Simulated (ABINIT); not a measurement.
Set up this calculation in ABINIT 10.8.3 (patched build), as the native input.

- Task: single point
- Functional: PBEsol
- Potentials or basis: JTH PAW PBE v2.0
- Cutoff: 844 eV
- k mesh: 9 × 9 × 9
- Occupations: fermi-dirac, width 0.05 eV
- Spin: no spin polarisation
- Fine-grid cutoff: 1442.2 eV

YN:

```
CELL_PARAMETERS angstrom
0.00000 2.64799 2.64799
2.64799 0.00000 2.64799
2.64799 2.64799 0.00000
ATOMIC_POSITIONS crystal
Y 0.00000 0.00000 0.00000
N 0.25000 0.25000 0.25000
```

The cell comes from a database or a generator and needn't be the stable form of this composition.

The input as run:

run.abi

```
pp_dirpath "./"
pseudos "Y.GGA_PBE-JTH.xml, N.GGA_PBE-JTH.xml"

acell 3*1.0 Angstrom
rprim
     0.0000000000     2.6479930000     2.6479930000
     2.6479930000     0.0000000000     2.6479930000
     2.6479930000     2.6479930000     0.0000000000
ntypat 2
znucl 39 7
natom 2
typat 1 2
xred
     0.0000000000     0.0000000000     0.0000000000
     0.2500000000     0.2500000000     0.2500000000

ecut 31.0
pawecutdg 53.0
pawxcdev 0

kptopt 1
ngkpt 9 9 9
nshiftk 1
shiftk 0.0 0.0 0.0

ixc -116133

nband 12
occopt 3
tsmear 0.05 eV

nstep 100
tolvrs 1.0e-9

iomode 3
prtwf 0
prtden 0
prteig 0
prtebands 0
enunit 2
```

Potentials or basis: JTH PAW PBE v2.0.

Run with:

```sh
$ abinit run.abi > log 2>&1
```

It gave:

The pressure is -4.5 GPa and the band gap on the k mesh is 2.00 eV, indirect (least direct gap 2.25 eV). The valence electrons inside the program's atomic spheres are Y 8.12; N 2.47.

Caveat: the PAW data sets were made with another functional, which shifts forces and pressure a little; an odd mesh through Γ misses points on the zone boundary, where band edges often lie.

Run time: 33 s on 1 thread of Arm Neoverse V2, on a shared host, peak memory 0.14 GiB.
